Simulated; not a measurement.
**SiO2: 17O NMR of the central transition**

Cell: a computed structure from the Materials Project (it need not be an observed phase), taken as it stands.

Space group R-3:H (No. 148); a = 12.4918, c = 7.1126 Å, γ = 120.00°.

| site | Wyckoff | site symmetry | x | y | z |
| --- | --- | --- | --- | --- | --- |
| Si | 18f | 1 | 0.5853 | 0.6860 | 0.6290 |
| O7 | 18f | 1 | 0.9604 | 0.6065 | 0.5766 |
| O8 | 18f | 1 | 0.4386 | 0.1995 | 0.3956 |

One atom of each set is listed; the run and its k-mesh use a cell of 18 atoms with edges of 7.59, 7.59, 7.59 Å.

Computed with an electronic-structure code: DFT, PBE, plane waves and PAW (field gradients read without the response of the frozen cores, which leaves them typically 4 to 6 % off), scalar-relativistic, 420 eV cutoff, Γ-centred 4×4×4 k-points, Fermi–Dirac smearing 0.02 eV.

17O has I = 5/2 and Q = -25.58 mb (Pyykkö 2018); at 14.1 T its Larmor frequency is ν₀ = 81.4 MHz. Only the quadrupole interaction is simulated: positions count from each site's isotropic chemical shift, and J coupling is left out, as are shift anisotropy and dipolar coupling, which fast spinning averages.

Task: Simulate the second-order pattern (fast magic-angle spinning, Gaussian broadening 0.3 kHz) of site O7 (2 Si at 1.61 Å, angle 149°).

Result: The calculation gives C_Q = -6.03 MHz and η = 0.14, so ν_Q = 0.905 MHz and the centre of gravity lies at -33.2 ppm (-2.70 kHz).

| offset (kHz) | height |
| --- | --- |
| -7.040 | 0 |
| -6.867 | 1 |
| -6.695 | 4 |
| -6.522 | 6 |
| -6.350 | 7 |
| -6.177 | 7 |
| -6.005 | 7 |
| -5.832 | 7 |
| -5.660 | 8 |
| -5.487 | 8 |
| -5.314 | 8 |
| -5.142 | 8 |
| -4.969 | 8 |
| -4.797 | 9 |
| -4.624 | 15 |
| -4.452 | 34 |
| -4.279 | 58 |
| -4.107 | 79 |
| -3.934 | 86 |
| -3.762 | 72 |
| -3.589 | 61 |
| -3.417 | 55 |
| -3.244 | 53 |
| -3.072 | 51 |
| -2.899 | 50 |
| -2.727 | 50 |
| -2.554 | 50 |
| -2.381 | 51 |
| -2.209 | 53 |
| -2.036 | 56 |
| -1.864 | 60 |
| -1.691 | 66 |
| -1.519 | 79 |
| -1.346 | 98 |
| -1.174 | 100 |
| -1.001 | 82 |
| -0.829 | 59 |
| -0.656 | 25 |
| -0.484 | 4 |
| -0.311 | 0 |

At O7 V_zz runs parallel to the line that joins its two neighbours (within 1°).

The largest force is 0.3 eV/Å, so the atoms aren't at the calculated equilibrium and relaxing them would move these values.

Time and hardware: the run behind this (18 atoms in its input) took 13 s (wall time) on one thread of AMD EPYC 9R14 (Zen 4), with a peak memory of 0.66 GiB. The command was `dft run input.yaml --threads 1 --pin off --max-ram 3072MiB --backend cpu --events-out ev --progress --plain --runs-dir out`. The host was shared, so the time is rough. The program was a development build.
